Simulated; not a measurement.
# Li7NbO6: a single-point run

The task is a single point on Li7NbO6 that gives the gradients at the nuclei.

Method: DFT, PBE, plane-wave PAW, default files, scalar-relativistic, frozen cores.

### 1 The structure to begin with

Symmetry: R3, No. 146, trigonal system. The conventional cell has a = 3.927 Å, b = 3.927 Å, c = 10.342 Å, α = 90.00°, β = 90.00°, γ = 120.00°. Li (site symmetry 1) has 4 O at 1.33 to 1.42 Å as nearest neighbours. Li (site symmetry 1) is surrounded by 4 O at 1.37 to 1.43 Å. Around Li (site symmetry 3) lie 6 O at 1.48 to 1.68 Å. Nb (site symmetry 3) is surrounded by 6 O at 1.41 to 1.44 Å. O (site symmetry 1) has 5 Li at 1.37 to 1.48 Å and 1 Nb at 1.44 Å as nearest neighbours. O (site symmetry 1) has 5 Li at 1.33 to 1.68 Å and 1 Nb at 1.41 Å as nearest neighbours.

Structure file:

```xyz
14
Lattice="1.9636 1.1337 3.4473 -1.9636 1.1337 3.4473 0.0000 -2.2674 3.4473" Properties=species:S:1:pos:R:3 pbc="T T T"
Li   -0.4558   -1.1013    5.7132
Li   -1.3664   -0.2137    4.6320
Li    0.8683   -1.0765    4.6320
Li    0.0000    0.0000    3.5718
Li   -0.7259    0.9454    5.7132
Li    1.1817    0.1560    5.7132
Li    0.4981    1.2902    4.6320
Nb    0.0000    0.0000   10.3398
O    -0.4809   -1.2040    4.2941
O    -1.4211   -0.1309    6.0582
O     0.8239   -1.1653    6.0582
O    -0.8022    1.0185    4.2941
O     1.2831    0.1855    4.2941
O     0.5972    1.2962    6.0582
```

### 2 Input and run

input.yaml

```yaml
crystal:
  lattice:
    - [1.96361814, 1.13369546, 3.44732474]
    - [-1.96361814, 1.13369546, 3.44732474]
    - [0.0, -2.26739092, 3.44732474]
  atoms:
    - { symbol: Li, position: [0.274468, 0.50657, 0.876253] }
    - { symbol: Li, position: [0.068517, 0.764399, 0.510724] }
    - { symbol: Li, position: [0.510724, 0.068517, 0.764399] }
    - { symbol: Li, position: [0.345374, 0.345374, 0.345374] }
    - { symbol: Li, position: [0.50657, 0.876253, 0.274468] }
    - { symbol: Li, position: [0.876253, 0.274468, 0.50657] }
    - { symbol: Li, position: [0.764399, 0.510724, 0.068517] }
    - { symbol: Nb, position: [0.999788, 0.999788, 0.999788] }
    - { symbol: O, position: [0.115757, 0.360663, 0.769203] }
    - { symbol: O, position: [0.204683, 0.928402, 0.624281] }
    - { symbol: O, position: [0.624281, 0.204683, 0.928402] }
    - { symbol: O, position: [0.360663, 0.769203, 0.115757] }
    - { symbol: O, position: [0.769203, 0.115757, 0.360663] }
    - { symbol: O, position: [0.928402, 0.624281, 0.204683] }
kpoints:
  mp_grid: { grid: [5, 5, 5] }
scf:
  occupations: { method: fermi_dirac, width: 0.02 }
  max_iter: 80
hamiltonian:
  xc: pbe
  pseudopotentials: { kind: paw, frozen_core: stored }
output:
  forces: true
  stress: true
  populations: true
  efg: { quadrupole_moments_barn: { Li: -0.0401, Nb: -0.32, O: -0.02558 } }
```

Run with:

```bash
dft run input.yaml --threads 1 --pin off --max-ram 3072MiB --backend cpu --events-out ev --progress --plain --runs-dir out
```

Log (excerpt; [...] marks lines left out):

```text
Warning: RAYON_NUM_THREADS=1 ignored (pool sized by the plan → 1); use --threads N
Nb: output.efg is read without spin–orbit coupling, which moves field gradients at and beside such atoms by some per cent and up to a factor of two; PAW files take it under magnetization.noncollinear and magnetization.spin_orbit
[...]
Pseudopotentials: kind: paw
Pseudopotential: Li, paw, valence charge 3, recommended cutoff 420 eV (normal), Li.paw
Pseudopotential: Nb, paw, valence charge 13, recommended cutoff 420 eV (normal), Nb.paw
Pseudopotential: O, paw, valence charge 6, recommended cutoff 420 eV (normal), O.paw
Functional definition: PBE
[...]
Crystal: 14 atoms, lattice volume = 46.045 Å³
Basis set: ecut = 420 eV, 917 PW (Γ), exchange–correlation on 60×60×60 points (8 copies of the dense FFT grid, shifted against one another)
Bands: 49, of which v1, the nominal top of the filled ones, is band 35 counted from 1 (34 counted from 0)
Symmetry: 3 space group operations
Space group: R3 (ITA 146), of the structure as read, at distance tolerance 3.6e-5 Å
k-points: 23 of 125 (time reversal used)
[...]
SCF iter   1: F=—  HF=-9293.270142 eV  |F-HF|=—  |Δ(HF+E_count)|=         —  Δρ=2.56e-1  dr2=1.63e1  ethr=1.77e-3  ⟨swp⟩=7.3  Hψ=5586  notcnv=0  defer=73
[...]
SCF iter   9: F=-9287.786573 eV  HF=-9287.786573 eV  |F-HF|=3.14e-9  |Δ(HF+E_count)|=   9.56e-8  Δρ=8.26e-6  dr2=1.13e-8  ethr=1.43e-10  ⟨swp⟩=17.0  Hψ=6623  notcnv=0
[...]
  P = ⅓ Tr σ = 1033.2440 GPa (10332.440 kbar)
--- PAW observables at the nuclei: V_zz in 10²¹ V/m², potentials from the cell's mean, atoms counted from 1 ---
[...]
            electrostatic potential = -188.536251 V   contact ρ = none
[...]
            electrostatic potential = -188.243938 V   contact ρ = none
[...]
            electrostatic potential = -188.243938 V   contact ρ = none
[...]
            electrostatic potential = -186.813221 V   contact ρ = none
[...]
            electrostatic potential = -188.536251 V   contact ρ = none
[...]
            electrostatic potential = -188.536251 V   contact ρ = none
[...]
            electrostatic potential = -188.243938 V   contact ρ = none
[...]
            electrostatic potential = -6160.674383 V   contact ρ = none
[...]
            electrostatic potential = -641.060601 V   contact ρ = none
[...]
            electrostatic potential = -640.800479 V   contact ρ = none
[...]
            electrostatic potential = -640.800479 V   contact ρ = none
[...]
            electrostatic potential = -641.060601 V   contact ρ = none
[...]
            electrostatic potential = -641.060601 V   contact ρ = none
[...]
            electrostatic potential = -640.800479 V   contact ρ = none
--- Band table (eV; the first three rows and the last of 23) ---
[...]
--- Löwdin populations: 14 sites ---
  site symbol       q [e]
     0     Li      2.1796
     1     Li      2.1743
     2     Li      2.1743
     3     Li      2.1600
     4     Li      2.1796
     5     Li      2.1796
     6     Li      2.1743
     7     Nb     12.3200
     8      O      6.9652
     9      O      6.9074
    10      O      6.9074
    11      O      6.9652
    12      O      6.9652
    13      O      6.9074
  spilling = 0.012005 (of n_electrons = 70.000000)
```

Run time: 9.6 s. Hardware: 1 thread of Intel Xeon Platinum 8259CL at 2.50GHz (Skylake/Cascade Lake), shared host; peak memory 0.39 GiB.

### 3 Can this be trusted?

The program finished normally, with warnings (gradients without spin orbit). It gives a pressure of 1033 GPa and a largest force of 44.5 eV/Å, which is large; a structure far from rest gives such values too, whatever the setting.

The structure is squeezed far below its natural size. The shortest distance in the input is 1.33 Å, between atoms 6 (Li) and 14 (O).

Fix: restore the intended size.

### 4 Second run, to compare

Other changes include scf.max_iter.

input.yaml, as its differences from that of step 2:

```diff
@@ -2,5 +2,5 @@
   lattice:
-    - [1.96361814, 1.13369546, 3.44732474]
-    - [-1.96361814, 1.13369546, 3.44732474]
-    - [0.0, -2.26739092, 3.44732474]
+    - [2.8051687724, 1.6195649459, 4.9247496334]
+    - [-2.8051687724, 1.6195649459, 4.9247496334]
+    - [0.0, -3.2391298917, 4.9247496334]
   atoms:
@@ -24,3 +24,2 @@
   occupations: { method: fermi_dirac, width: 0.02 }
-  max_iter: 80
 hamiltonian:
```

Run with:

```bash
dft run input.yaml --threads 1 --pin off --max-ram 3072MiB --backend cpu --events-out ev --progress --plain --runs-dir out
```

From the output:

```text
[...]
Basis set: ecut = 420 eV, 2645 PW (Γ), exchange–correlation on 80×80×80 points (8 copies of the dense FFT grid, shifted against one another)
[...]
k-points: 23 of 125 (time reversal used)
[...]
SCF iter   1: F=—  HF=-9405.006918 eV  |F-HF|=—  |Δ(HF+E_count)|=         —  Δρ=1.70e-3  dr2=1.69e-3  ethr=1.77e-3  ⟨swp⟩=6.2  Hψ=4499  notcnv=0  defer=33
preconditioner: auto → Resta (q_TF=auto, 2.448 Å⁻¹)  ε∞=3.8  [insulator: Δε(μ)=3.649 eV  Ē_g=13.237 eV  σ=0.020 eV  W_gap=1.00  n_scr=26 (ndim 8)  ℏωp=22.2 eV  f_vac=0.037  D(μ)=0.00/eV (n_scr^D=0)  ε∞_Penn≈3.8]
SCF iter   2: F=—  HF=-9405.009382 eV  |F-HF|=—  |Δ(HF+E_count)|=   2.46e-3  Δρ=8.95e-4  dr2=5.21e-4  ethr=2.41e-6  ⟨swp⟩=3.0  Hψ=2385  notcnv=0  defer=145
[...]
SCF iter   7: F=—  HF=-9405.010037 eV  |F-HF|=—  |Δ(HF+E_count)|=   2.04e-7  Δρ=1.28e-5  dr2=2.29e-7  ethr=9.98e-10  ⟨swp⟩=2.1  Hψ=1387  notcnv=0  defer=145
SCF iter   8: F=-9405.010037 eV  HF=-9405.010037 eV  |F-HF|=1.12e-8  |Δ(HF+E_count)|=   1.76e-8  Δρ=3.28e-6  dr2=2.25e-8  ethr=1.43e-10  ⟨swp⟩=10.8  Hψ=4500  notcnv=0
[...]
SCF converged after 8 iterations
Free energy (F): -9405.010037 eV
[...]
E sigma→0 (E₀):  -9405.010037 eV
Fermi energy:    6.147336 eV
[...]
  P = ⅓ Tr σ = -2.7585 GPa (-27.585 kbar)
[...]
```

Run time: 18 s. Hardware: 1 thread of Intel Xeon Platinum 8259CL at 2.50GHz (Skylake/Cascade Lake), shared host; peak memory 0.48 GiB.

Like atoms gathered into sites:

| site | atoms | first shell | V_zz (10²¹ V/m²) | η | C_Q (MHz) |
| --- | --- | --- | --- | --- | --- |
| Li1 | 1, 5, 6 | 4 O at 1.90–2.03 Å; also 1 O at 2.95 Å | -0.15 | 0.84 | 0.147 (⁷Li) |
| Li2 | 2, 3, 7 | 4 O at 1.96–2.04 Å; also 1 O at 2.94 Å | -0.18 | 0.12 | 0.176 (⁷Li) |
| Li4 | 4 | 6 O at 2.12–2.40 Å | 0.096 | 0.00 | -0.093 (⁷Li) |
| Nb | 8 | 6 O at 2.02–2.06 Å | -1.97 | 0.00 | 15.3 (⁹³Nb) |
| O9 | 9, 12, 13 | 5 Li at 1.96–2.12 Å, 1 Nb at 2.06 Å | -1.42 | 0.56 | 0.877 (¹⁷O) |
| O10 | 10, 11, 14 | 5 Li at 1.90–2.40 Å, 1 Nb at 2.02 Å | 0.88 | 0.88 | -0.546 (¹⁷O) |

Conventions: |V_zz| ≥ |V_yy| ≥ |V_xx|, η = (V_xx − V_yy)/V_zz, C_Q = eQV_zz/h. Nuclear quadrupole moments: year-2017 set (Pyykkö).

| run | ending | energy change | pressure (GPa) | gap (eV) | force (eV/Å) | cycles | time |
| --- | --- | --- | --- | --- | --- | --- | --- |
| first try | converged | +8.37 eV/atom | 1033.2 | 3.27 | 44.50 | 9 | 9.6 s |
| second try | converged | 0 | -2.8 | 3.66 | 0.33 | 8 | 18 s |

### 5 What came out

| quantity | value |
| --- | --- |
| first try | converged, 9 SCF cycles |
| fault in the input | structure squeezed |
| second try | converged, 8 SCF cycles |
| energy (zero set by the potentials) | -9405.0100 eV |
| pressure | -2.76 GPa |
| gap on the mesh | 3.66 eV |
| largest force | 0.332 eV/Å |
| largest V_zz in size | 1.97 × 10²¹ V/m² at Nb |

**Reading.** Both runs converge, but the first lies +8.37 eV/atom from the second; on mending, the pressure goes from 1033.2 to -2.8 GPa, the gap on the mesh goes from 3.27 to 3.66 eV, the largest force goes from 44.50 to 0.33 eV/Å. Only the second answers the question as it was meant. The largest force in the second run is 0.332 eV/Å, so the atoms are not at their relaxed places.

These are semilocal Kohn-Sham gaps, which aren't the measured quantity. Such gaps usually fall short of the measured ones.
